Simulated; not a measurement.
# Notes on LaSF

```
F La S
1.0
     4.01028    0.00000    0.00000
     0.00000    4.01028    0.00000
     0.00000    0.00000    6.91878
F La S
2 2 2
Direct
  0.75000 0.25000 0.00000
  0.25000 0.75000 0.00000
  0.25000 0.25000 0.23050
  0.75000 0.75000 0.76950
  0.25000 0.25000 0.64800
  0.75000 0.75000 0.35200
```

Single point with r2SCAN, no spin polarisation. Cutoff 500 eV, PAW datasets, 6×6×4 Γ-centred k mesh, fermi-dirac filling (width 0.1 eV).

What is the character of the valence top and the conduction bottom?

Within 0.7 eV of the edges, the states project mainly on S p (81 %) below the gap and on La d (69 %) and La f (21 %) above it.

What is the band gap?

The gap is 1.80 eV, direct at the points sampled. A semilocal functional usually gives too small a gap.

What is the formation energy?

-3.45 eV an atom against the elements' usual phases (free molecules for gases, crystals otherwise, with no correction for O₂ or N₂), so it is bound against them; other compounds may still compete. Relaxing would lower it.

How is the charge shared?

Bader charges in e: La +2.09, S -1.26, F -0.83. In the mean La gives up most and S takes most.

Where is the largest force?

The largest is on S5 (and as large on other atoms): 0.18 eV/Å, components (0.00, 0.00, 0.18). It makes 180° with the line to a nearest neighbour, La3 at 2.89 Å, pointing away from it.

Origin: a database entry at a rescaled volume. Caveats: f levels without a U or exact exchange are poorly placed.

Timing: the run behind this (6 atoms in its input) took 83 s on one thread (processor not recorded). The program was a development build.
